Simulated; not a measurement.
The system is KNi2S2.

```
CELL_PARAMETERS angstrom
-1.89550 1.89550 6.41450
1.89550 -1.89550 6.41450
1.89550 1.89550 -6.41450
ATOMIC_POSITIONS crystal
Ni 0.25000 0.75000 0.50000
Ni 0.75000 0.25000 0.50000
K 0.00000 0.00000 0.00000
S 0.64000 0.64000 0.00000
S 0.36000 0.36000 0.00000
```

| Property | Result |
| --- | --- |
| Program | unnamed code |
| Task | single point |
| Functional | PBE |
| Potentials or basis | built-in PAW |
| Cutoff | 420 eV (not typed: the program's choice for these potentials) |
| k mesh | 10 × 10 × 10 |
| Occupations | fermi-dirac, width 0.05 eV |
| Spin | collinear spin, ferromagnetic start |
| Starting moments | [1.0, 1.0, 0.0, 0.0, 0.0] μB |

On this cell: pressure -3.3 GPa; largest force 1.221 eV/Å; net moment 2.52 μB per cell; site moments Ni +0.98; K +0.01; S +0.20 μB; band gap on the k mesh none (metal or under the smearing width).

The same run follows on a disturbed copy (atoms moved at random, drawn with an rms of 0.05 Å):

```
CELL_PARAMETERS angstrom
-1.89550 1.89550 6.41450
1.89550 -1.89550 6.41450
1.89550 1.89550 -6.41450
ATOMIC_POSITIONS crystal
Ni 0.23447 0.74445 0.47868
Ni 0.75456 0.23226 0.48573
K 0.00722 0.00355 0.00869
S 0.64792 0.63578 0.99907
S 0.37126 0.35979 0.00888
```

What does the disturbed cell give?

The energy (extrapolated to zero smearing) moves by +1.1 meV/atom; pressure -2.9 GPa; largest force 1.233 eV/Å; net moment 2.49 μB per cell; site moments Ni +0.96, +0.97; K +0.01; S +0.18, +0.20 μB; band gap on the k mesh none (metal or under the smearing width).

Forces on the atoms (eV/Å):
```
Ni  -0.056  0.380  0.132
Ni   0.223 -0.084  0.078
K   -0.043  0.008  0.000
S   -0.075 -0.203  1.018
S   -0.050 -0.101 -1.228
```

Stress tensor (GPa, compression positive):
```
-3.30 -0.10  0.11
-0.10 -3.15  0.28
 0.11  0.28 -2.36
```

Caveats: forces of over 1 eV/Å show positions far from the minimum, so gaps and moduli don't describe the material at rest (some runs).

Cost: of two timed runs behind this (PBE single point; inputs of 5 atoms), the shorter took 38 s of wall time and the longer 5.8 min, on 2 threads of Intel Xeon at 2.7 GHz. Launch command: `dft run input.yaml --threads 2 --pin off --max-ram 5120MiB --backend cpu --events-out ev --progress --plain --runs-dir out`. The hosts were shared, so the times are rough. The program was a development build.
